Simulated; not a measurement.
# V$_{2}$H: strain energy, fitted

V$_{2}$H, C2/m, a = 4.379 Å, b = 2.919 Å, c = 4.404 Å, β = 97.3°. The structure is a COD entry; whether it is the stable form wasn't checked. The program: PBEsol, PAW, 420 eV, Γ-centred 8×12×8 mesh on 6 atoms, Gaussian smearing 0.10 eV; no spin polarisation. Series: equal strain along all axes, cell held, atoms relaxed; x is the strain in per cent. y is the free energy over the unstrained cell, V0 = 9.308 Å³/atom.

```tsv
x (%)	y (meV/atom)
-6.0	232.24
-4.0	96.85
-2.0	22.68
0.0	0.00
2.0	20.40
4.0	76.66
6.0	?
```

Fit y = c2 x² + c3 x³ to the other rows, turn c2 into a modulus, and predict the missing energy.

Least squares on the rows shown. y = 5.4428 x² − 0.16645 x³. In eV per unit strain² c2 is 54.43; the stiffness is B for this strain (E = 9/2 B V0 ε², shape held): 2 × 54.43 × 160.2 / (9 × 9.308) = 208 GPa. At x = 6.0 the fit asked for gives 159.99 meV/atom. The run gave 162.55 meV/atom, so the fit is 2.56 meV/atom too low, 1.1 % of the span of the series, against an rms of 0.48 meV/atom on the fitted rows. The row lies outside the fitted range. With a term in x⁴ added, a fit to the same known rows predicts 164.13 meV/atom, a smaller miss on the other side.

Wall times with 6 atoms in the input, where recorded: PBEsol single point, 15 s; PBEsol relaxation (6 runs), 30 to 81 s each. They ran on one thread (processor not recorded). The times give a sense of scale, and aren't a controlled comparison. The program was a development build.
